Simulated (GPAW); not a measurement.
## PrAg in GPAW: convergence with k mesh

Crystal: PrAg.

```
CELL_PARAMETERS angstrom
3.78000 0.00000 0.00000
0.00000 3.78000 0.00000
0.00000 0.00000 3.78000
ATOMIC_POSITIONS crystal
Pr 0.50000 0.50000 0.50000
Ag 0.00000 0.00000 0.00000
```

- Program: GPAW 26.7.0
- Task: convergence study
- Functional: r2SCAN
- Potentials or basis: GPAW PAW data sets (gpaw-data 1.2.1)
- Cutoff: 800 eV
- Basis: pw
- k mesh: 2 × 2 × 2
- Occupations: fermi-dirac, width 0.05 eV
- Spin: collinear spin, ferromagnetic start
- Starting moments: [2.0, 0.0] μB

These are the settings of the first run; the series varies k mesh, with any setting tied to it.

Hardware: 1 thread of Intel(R) Xeon(R) Platinum 8259CL CPU @ 2.50GHz (Skylake/Cascade Lake), on a shared host.

| k mesh | energy less the tightest run, at zero smearing (meV/atom) | pressure (GPa) | largest site moment (μB) | SCF cycles | CPU time (s) | peak memory (GiB) |
| --- | --- | --- | --- | --- | --- | --- |
| 2 × 2 × 2 | -268.11 | -4.99 | 2.25 | 21 | 87 | 1.1 |
| 3 × 3 × 3 | 57.69 | -1.49 | 2.40 | 31 | 120 | 1 |
| 4 × 4 × 4 | -24.58 | -1.55 | 2.23 | 31 | 220 | 1.1 |
| 5 × 5 × 5 | -0.22 | -1.28 | 2.18 | 21 | 150 | 1.1 |
| 6 × 6 × 6 | 13.30 | -1.62 | 2.27 | 25 | 320 | 1.1 |
| 8 × 8 × 8 | 0.00 | -1.51 | 2.20 | 22 | 470 | 1.1 |

Not settled before the last step: the energy (to 1 meV/atom), the pressure (to 0.1 GPa), the largest site moment (to 0.02 μB). Meshes of other sizes hit other points, so gaps and Fermi surfaces needn't settle smoothly. The tightest run that finished is the yardstick and may itself not be fully converged.

Caveat, for the tightest run too: one-centre terms of the f shell are cut off; the magnetic or orbital state may not be the lowest; the PAW data sets were made with another functional, which shifts forces and pressure a little; spin-orbit coupling is left out, which moves the levels of the heavy elements; without U or exact exchange the f levels are misplaced, which can close gaps and shift moments and volumes. The state reached can hang on the start; a lower one may exist.
